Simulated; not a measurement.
# TiAl3: equation of state with r2SCAN

TiAl3:

```
Ti Al
1.0
    -1.91111    1.91111    4.28067
     1.91111   -1.91111    4.28067
     1.91111    1.91111   -4.28067
Ti Al
1 3
Direct
  0.00000 0.00000 0.00000
  0.25000 0.75000 0.50000
  0.75000 0.25000 0.50000
  0.50000 0.50000 0.00000
```

The cell comes from a database or a generator and needn't be the stable form of this composition.

```json
{"Program": "unnamed code", "Task": "equation of state", "Functional": "r2SCAN", "Potentials or basis": "all-electron LAPW, scalar-relativistic", "Basis error allowed": "0.002 eV/atom", "k mesh": "10 × 10 × 10", "Occupations": "fermi-dirac, width 0.05 eV", "Spin": "no spin polarisation"}
```

| Quantity | Value |
| --- | --- |
| Equilibrium volume | 15.65 Å³/atom |
| Bulk modulus at fixed shape and positions | 115 GPa |
| Pressure derivative of the bulk modulus | 4.1 |

Energy against volume, from the lowest point:
```csv
volume (Å³/atom),energy (meV/atom)
14.696,23.35
15.009,10.23
15.322,2.61
15.634,0.00
15.947,1.90
16.260,7.88
16.572,17.50
```

All runs of the series together: 71 s on 2 threads of Intel(R) Xeon(R) 6975P-C (Granite Rapids), on a shared host.

Caveat: the cell was scaled at fixed shape and fractional positions, which overstates the stiffness of a crystal with free parameters, most of all of layers and chains.
